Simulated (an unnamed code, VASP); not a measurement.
Given: the input of a run of VASP 6.6.1 on Al2Pt.

File INCAR:

```
SYSTEM = Al2Pt
PREC     = Accurate       ! precision mode
ENCUT    = 600            ! plane-wave cutoff, eV
EDIFF    = 1E-6           ! SCF threshold, eV
ISMEAR   = -1             ! smearing method
SIGMA    = 0.05           ! smearing width, eV
LREAL    = .False.        ! projectors in reciprocal space
LASPH    = .True.         ! aspherical terms in the spheres
NELM     = 80             ! most SCF steps
ALGO     = Normal         ! electronic algorithm
ISIF     = 3              ! what is computed and relaxed
LWAVE    = .False.        ! write WAVECAR
LCHARG   = .False.        ! write CHGCAR
GGA      = PE             ! functional
IBRION   = 2              ! ionic algorithm
NSW      = 60             ! ionic steps
EDIFFG   = -0.005         ! ionic threshold
```

File KPOINTS:

```
regular mesh
0
Gamma
  8 8 8
  0 0 0
```

The input POSCAR:

```
Al2Pt
1.0
    0.0000000000      2.9550000000      2.9550000000
    2.9550000000      0.0000000000      2.9550000000
    2.9550000000      2.9550000000      0.0000000000
Pt Al
1 2
Direct
    0.0000000000      0.0000000000      0.0000000000
    0.7500000000      0.7500000000      0.7500000000
    0.2500000000      0.2500000000      0.2500000000
```

Potentials or basis: VASP PAW PBE potentials, release 64 (Pt, Al).

Run with:

```sh
$ cat potpaw_PBE.64/Pt/POTCAR potpaw_PBE.64/Al/POTCAR > POTCAR
$ mpirun -np 1 vasp_std > vasp.out
```

Question: Set up the same calculation for the unnamed code. Potentials there: unnamed-code PAW.

Answer: As run (the cutoff follows the program's own potentials):

input.yaml

```yaml
crystal:
  lattice:
    - [0.0, 2.955, 2.955]
    - [2.955, 0.0, 2.955]
    - [2.955, 2.955, 0.0]
  atoms:
    - { symbol: Pt, position: [0.0, 0.0, 0.0] }
    - { symbol: Al, position: [0.75, 0.75, 0.75] }
    - { symbol: Al, position: [0.25, 0.25, 0.25] }
hamiltonian:
  xc: pbe
  pseudopotentials: { kind: paw }
kpoints:
  mp_grid: { grid: [8, 8, 8] }
scf:
  occupations: { method: fermi_dirac, width: 0.05 }
output:
  forces: true
  stress: true
  eigenvalues: true
relax:
  f_tol: 0.01
  max_steps: 40
  cell: { stress_tol: 0.05 }
```

Potentials or basis: unnamed-code PAW.

The run is started by

```sh
$ dft run input.yaml --threads 2 --pin off --max-ram 5632MiB --backend cpu --events-out ev --progress --plain --runs-dir out
```

Both were run:

|  | VASP | unnamed code | unnamed code less VASP |
| --- | --- | --- | --- |
| gap on the k mesh at the Fermi level, each at its own relaxed structure (eV) | none | none | - |
| relaxed volume (Å³/atom) | 17.50 | 17.53 | +0.021 |
| relaxed cell length with the largest relative difference (Å) | 4.203 | 4.205 | +0.0016 |
| energy change over the relaxation (meV/atom) | -2 | -2 | -0.3 |

A gap of «none» marks a metal or a gap that the smearing closes. The two sets of potentials don't hold the same shells in valence.

Caveats: the plane-wave basis is chosen anew once the cell has moved, so the energies of steps on either side of that aren't comparable (unnamed code). Spin-orbit coupling is left out, which matters for the levels of Pt. Zero-point motion and thermal expansion aren't in these numbers. PBE usually gives volumes a little too large and moduli too small.

Time and hardware:

- unnamed code: 3.6 s of wall time on 2 threads of an Arm Neoverse V1, started by `dft run input.yaml --threads 2 --pin off --max-ram 5632MiB --backend cpu --events-out ev --progress --plain --runs-dir out`.

Each time is that of a single run on a host shared with other jobs, which can slow it. The unnamed code's time covers its whole relaxation, of 4 steps. The unnamed code was a development build. These times show the scale of the cost.
